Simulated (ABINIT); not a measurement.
# YHSe (P-6m2) in ABINIT: reference runs

Reference runs on YHSe: the cell as given and a disturbed copy.

All numbers are computed with ABINIT 10.8.3 (patched build); they aren't measurements. Logs are shortened: lines on timing, memory, paths and dates and some standing lists are left out, and cuts for length are marked. The log counts tension as positive stress, the text compression.

## 1. The structure

The structure is hexagonal, space group P-6m2 (No. 187). Conventional cell: a = 3.841 Å, b = 3.841 Å, c = 3.916 Å, α = 90.00°, β = 90.00°, γ = 120.00°. Around Y (site symmetry -6m2) lie 3 H at 2.22 Å. Se (site symmetry -6m2) has 6 Y at 2.96 Å and 6 H at 2.96 Å as nearest neighbours. H (site symmetry -6m2) is surrounded by 3 Y at 2.22 Å.

The cell comes from a database or a generator and needn't be the stable form of this composition.

## 2. Single point, PBE

run.abi

```
pp_dirpath "./"
pseudos "Y.GGA_PBE-JTH.xml, Se.GGA_PBE-JTH.xml, H.GGA_PBE-JTH.xml"

structure "poscar:POSCAR"
natom 3

ecut 680.284656 eV
pawecutdg 47.0

kptopt 1
ngkpt 8 8 7
nshiftk 1
shiftk 0.0 0.0 0.0

ixc 11

nband 13
occopt 3
tsmear 0.00183747

nstep 100
tolvrs 1.0e-9

iomode 3
prtwf 0
prtden 0
prteig 0
prtebands 0
enunit 2
```

POSCAR

```
YHSe
1.0
    3.8409313358      0.0000000000      0.0000000000
   -1.9204656679      3.3263441110      0.0000000000
    0.0000000000      0.0000000000      3.9155495600
Y Se H
1 1 1
Direct
    0.0000000000      0.0000000000      0.0000000000  Y
    0.6666666667      0.3333333333      0.5000000000  Se
    0.3333333333      0.6666666667      0.0000000000  H
```

Potentials or basis: JTH PAW PBE v2.0.

Launch:

```bash
abinit run.abi > log 2>&1
```

run.abo:

```text
.Version 10.8.3 of ABINIT
 Symmetries : space group P-6 m 2 (#187); Bravais hP (primitive hexag.)
================================================================================
 Values of the parameters that define the memory need of the present run
     intxc =       0    ionmov =       0      iscf =      17    lmnmax =      18
     lnmax =       6     mgfft =      36  mpssoang =       3    mqgrid =    3001
     natom =       3  nloc_mem =       2    nspden =       1   nspinor =       1
    nsppol =       1      nsym =      12    n1xccc =       1    ntypat =       3
    occopt =       3   xclevel =       2
       mpw =        2039          nfft =       46656          nkpt =          40
 PAW method is used; the additional fine FFT grid is defined by:
   mgfftf=        48    nfftf =    110592
================================================================================
================================================================================

--------------------------------------------------------------------------------
------------- Echo of variables that govern the present computation ------------
--------------------------------------------------------------------------------
 -outvars: echo values of preprocessed input variables --------
            acell      1.0000000000E+00  1.0000000000E+00  1.0000000000E+00 Bohr
              amu      8.89058500E+01  7.89600000E+01  1.00794000E+00
             ecut      2.50000000E+01 Hartree
           enunit           2
              ixc          11
         kptrlatt        8    0    0      0    8    0      0    0    7
          kptrlen      5.17952141E+01
            natom           3
            nband          13
            ngfft          36      36      36
          ngfftdg          48      48      48
             nkpt          40
            nstep         100
             nsym          12
           ntypat           3
           occopt           3
        pawecutdg      4.70000000E+01 Hartree
         pawxcdev           0
           prtden           0
        prtebands           0
           prteig           0
            prtwf           0
            rprim      7.2583082931E+00  0.0000000000E+00  0.0000000000E+00
                      -3.6291541465E+00  6.2858793703E+00  0.0000000000E+00
                       0.0000000000E+00  0.0000000000E+00  7.3993163008E+00
          spgroup         187
           tolvrs      1.00000000E-09
           tsmear      1.83747000E-03 Hartree
            typat      1  2  3
           useylm           1
           xangst      0.0000000000E+00  0.0000000000E+00  0.0000000000E+00
                       1.9204656679E+00  1.1087813703E+00  1.9577747800E+00
                      -5.4107528535E-16  2.2175627407E+00  0.0000000000E+00
            xcart      0.0000000000E+00  0.0000000000E+00  0.0000000000E+00
                       3.6291541465E+00  2.0952931234E+00  3.6996581504E+00
                      -1.0224841028E-15  4.1905862469E+00  0.0000000000E+00
             xred      0.0000000000E+00  0.0000000000E+00  0.0000000000E+00
                       6.6666666667E-01  3.3333333333E-01  5.0000000000E-01
                       3.3333333333E-01  6.6666666667E-01  0.0000000000E+00
            znucl       39.00000   34.00000    1.00000

================================================================================

 chkinp: Checking input parameters for consistency.

================================================================================
== DATASET  1 ==================================================================

--- !DatasetInfo
iteration_state: {dtset: 1, }
dimensions: {natom: 3, nkpt: 40, mband: 13, nsppol: 1, nspinor: 1, nspden: 1, mpw: 2039, }
cutoff_energies: {ecut:  25.0, pawecutdg:  47.0, }
electrons: {nelect:   1.80000000E+01, charge:   0.00000000E+00, occopt:   3.00000000E+00, tsmear:   1.83747000E-03, }
meta: {optdriver: 0, ionmov: 0, optcell: 0, iscf: 17, paral_kgb: 0, }
...

 Exchange-correlation functional for the present dataset will be:
  GGA: Perdew-Burke-Ernzerhof functional - ixc=11
  J.P.Perdew, K.Burke, M.Ernzerhof, PRL 77, 3865 (1996)

 Real(R)+Recip(G) space primitive vectors, cartesian coordinates (Bohr,Bohr^-1):
 R(1)=  7.2583083  0.0000000  0.0000000  G(1)=  0.1377732  0.0795434  0.0000000
 R(2)= -3.6291541  6.2858794  0.0000000  G(2)=  0.0000000  0.1590867  0.0000000
 R(3)=  0.0000000  0.0000000  7.3993163  G(3)=  0.0000000  0.0000000  0.1351476
 Unit cell volume ucvol=  3.3759270E+02 bohr^3
 Angles (23,13,12)=  9.00000000E+01  9.00000000E+01  1.20000000E+02 degrees

 Coarse grid specifications (used for wave-functions):

 getcut: wavevector=  0.0000  0.0000  0.0000  ngfft=  36  36  36
         ecut(hartree)=     25.000   => boxcut(ratio)=   2.16160

[... 75 lines left out ...]
cartesian_stress_tensor: # hartree/bohr^3
- [ -6.62379884E-06,   0.00000000E+00,   0.00000000E+00, ]
- [  0.00000000E+00,  -6.62379886E-06,   0.00000000E+00, ]
- [  0.00000000E+00,   0.00000000E+00,  -2.66780859E-06, ]
pressure_GPa:   1.5608E-01
xred      :
- [  0.0000E+00,   0.0000E+00,   0.0000E+00,  Y]
- [  6.6667E-01,   3.3333E-01,   5.0000E-01, Se]
- [  3.3333E-01,   6.6667E-01,   0.0000E+00,  H]
cartesian_forces: # hartree/bohr
- [  1.54572590E-30,  -8.92425263E-31,  -0.00000000E+00, ]
- [ -7.72862948E-31,   4.46212631E-31,  -0.00000000E+00, ]
- [ -7.72862948E-31,   4.46212631E-31,  -0.00000000E+00, ]
force_length_stats: {min:   8.92425263E-31, max:   1.78485053E-30, mean:   1.18990035E-30, }
...

 Integrated electronic density in atomic spheres:
 ------------------------------------------------
 Atom  Sphere_radius  Integrated_density
    1        2.22007          8.03786379
    2        2.21132          4.02924338
    3        0.99495          0.45826799

================================================================================

 ----iterations are completed or convergence reached----

 Mean square residual over all n,k,spin=   77.247E-08; max=  14.236E-05
 reduced coordinates (array xred) for    3 atoms
       0.000000000000      0.000000000000      0.000000000000
       0.666666666667      0.333333333333      0.500000000000
       0.333333333333      0.666666666667      0.000000000000
 rms dE/dt=  7.9333E-30; max dE/dt=  1.6829E-29; dE/dt below (all hartree)
    1      -0.000000000000      0.000000000000      0.000000000000
    2       0.000000000000      0.000000000000      0.000000000000
    3       0.000000000000      0.000000000000      0.000000000000

 cartesian coordinates (angstrom) at end:
    1      0.00000000000000     0.00000000000000     0.00000000000000
    2      1.92046566790000     1.10878137033333     1.95777478000000
    3     -0.00000000000000     2.21756274066667     0.00000000000000

 cartesian forces (hartree/bohr) at end:
    1      0.00000000000000    -0.00000000000000    -0.00000000000000
    2     -0.00000000000000     0.00000000000000    -0.00000000000000
    3     -0.00000000000000     0.00000000000000    -0.00000000000000
 frms,max,avg= 7.2866218E-31 1.5457259E-30   0.000E+00  0.000E+00  0.000E+00 h/b

 cartesian forces (eV/Angstrom) at end:
    1      0.00000000000000    -0.00000000000000    -0.00000000000000
    2     -0.00000000000000     0.00000000000000    -0.00000000000000
    3     -0.00000000000000     0.00000000000000    -0.00000000000000
 frms,max,avg= 3.7469316E-29 7.9484421E-29   0.000E+00  0.000E+00  0.000E+00 e/A
 length scales=  1.000000000000  1.000000000000  1.000000000000 bohr
              =  0.529177210544  0.529177210544  0.529177210544 angstroms
 Fermi (or HOMO) energy (hartree) =   0.22913   Average Vxc (hartree)=  -0.38575
 Eigenvalues (hartree) for nkpt=  40  k points:
 kpt#   1, nband= 13, wtk=  0.00223, kpt=  0.0000  0.0000  0.0000 (reduced coord)
  -1.34481   -0.60944   -0.60565   -0.60565   -0.27964    0.07172    0.14268    0.14794
   0.14794    0.25775    0.34458    0.34465    0.35205
      occupation numbers for kpt#   1
   2.00000    2.00000    2.00000    2.00000    2.00000    2.00000    2.00000    2.00000
   2.00000    0.00000    0.00000    0.00000    0.00000
 prteigrs : prtvol=0 or 1, do not print more k-points.

 Fermi (or HOMO) energy (eV) =   6.23504   Average Vxc (eV)= -10.49687
 Eigenvalues (   eV  ) for nkpt=  40  k points:
 kpt#   1, nband= 13, wtk=  0.00223, kpt=  0.0000  0.0000  0.0000 (reduced coord)
 -36.59410  -16.58376  -16.48049  -16.48049   -7.60937    1.95164    3.88258    4.02561
   4.02561    7.01363    9.37639    9.37850    9.57977
 prteigrs : prtvol=0 or 1, do not print more k-points.

--- !EnergyTerms
iteration_state     : {dtset: 1, }
comment             : Components of total free energy in Hartree
kinetic             :  1.47971435444538E+01
hartree             :  7.45997737789368E+00
xc                  : -1.46895474777951E+01
Ewald energy        : -4.03324893676079E+01
psp_core            :  2.48341679512106E+00
local_psp           : -3.21032544702408E+01
PAW spherical_terms :  1.33501074325382E+01
internal            : -4.90346461656371E+01
'-kT*entropy'       : -4.81442463014456E-11
total_energy        : -4.90346461656852E+01
total_energy_eV     : -1.33430069624947E+03
...

--- !EnergyTermsDC
iteration_state     : {dtset: 1, }
comment             : '"Double-counting" decomposition of free energy'
band_energy         : -6.06097263870296E+00
Ewald energy        : -4.03324893676079E+01
psp_core            :  2.48341679512106E+00
xc_dc               : -1.05259973581000E+01
PAW spherical_terms :  5.40140018570850E+00
internal            : -4.90346423835813E+01
'-kT*entropy'       : -4.81442463014456E-11
total_energy_dc     : -4.90346423836295E+01
total_energy_dc_eV  : -1.33430059333449E+03
...

--- !EnergyTermsWithPAWCore
iteration_state     : {dtset: 1, }
comment             : 'Components of total free energy, including PAW core contributions'
Total energy        : -5.81619704043726E+03
Total energy DC     : -5.81619703665520E+03
Total energy (eV)   : -1.58266784150070E+05
Total energy DC (eV): -1.58266784047155E+05
...

 Cartesian components of stress tensor (hartree/bohr^3)
  sigma(1 1)= -6.62379884E-06  sigma(3 2)=  0.00000000E+00
  sigma(2 2)= -6.62379886E-06  sigma(3 1)=  0.00000000E+00
  sigma(3 3)= -2.66780859E-06  sigma(2 1)=  0.00000000E+00

-Cartesian components of stress tensor (GPa)         [Pressure=  1.5608E-01 GPa]
- sigma(1 1)= -1.94878890E-01  sigma(3 2)=  0.00000000E+00
- sigma(2 2)= -1.94878891E-01  sigma(3 1)=  0.00000000E+00
- sigma(3 3)= -7.84896385E-02  sigma(2 1)=  0.00000000E+00

== END DATASET(S) ==============================================================
================================================================================

 -outvars: echo values of variables after computation  --------
            acell      1.0000000000E+00  1.0000000000E+00  1.0000000000E+00 Bohr
           etotal     -4.9034642384E+01
            fcart      1.5457258969E-30 -8.9242526268E-31 -0.0000000000E+00
                      -7.7286294846E-31  4.4621263134E-31 -0.0000000000E+00
                      -7.7286294846E-31  4.4621263134E-31 -0.0000000000E+00
            rprim      7.2583082931E+00  0.0000000000E+00  0.0000000000E+00
                      -3.6291541465E+00  6.2858793703E+00  0.0000000000E+00
                       0.0000000000E+00  0.0000000000E+00  7.3993163008E+00
           strten     -6.6237988360E-06 -6.6237988603E-06 -2.6678085890E-06
                       0.0000000000E+00  0.0000000000E+00  0.0000000000E+00
           xangst      0.0000000000E+00  0.0000000000E+00  0.0000000000E+00
                       1.9204656679E+00  1.1087813703E+00  1.9577747800E+00
                      -5.4107528535E-16  2.2175627407E+00  0.0000000000E+00
             xred      0.0000000000E+00  0.0000000000E+00  0.0000000000E+00
                       6.6666666667E-01  3.3333333333E-01  5.0000000000E-01
                       3.3333333333E-01  6.6666666667E-01  0.0000000000E+00
 Calculation completed.
```

It took 29 s on 1 thread of Arm Neoverse V2, shared host; peak memory 0.15 GiB.

What came out:

```
Free energy                                           : -1334.3006 eV
Pressure                                              : 0.2 GPa
Band gap on the k mesh                                : 1.59 eV, indirect (least direct gap 1.99 eV)
Valence electrons inside the program's atomic spheres : Y 8.04; Se 4.03; H 0.46
```

Levels at points of the mesh, in eV from the valence-band top:
```
           k point  band 7  band 8  band 9  band 10  band 11  band 12
(0.00, 0.00, 0.00)   -1.54   -1.40   -1.40     1.59     3.95     3.96
(0.50, 0.00, 0.00)   -2.22   -2.01   -1.31     2.84     3.50     4.48
```

Caveat: an odd mesh through Γ misses points on the zone boundary, where band edges often lie.

(Continued in part 2 of 2.)
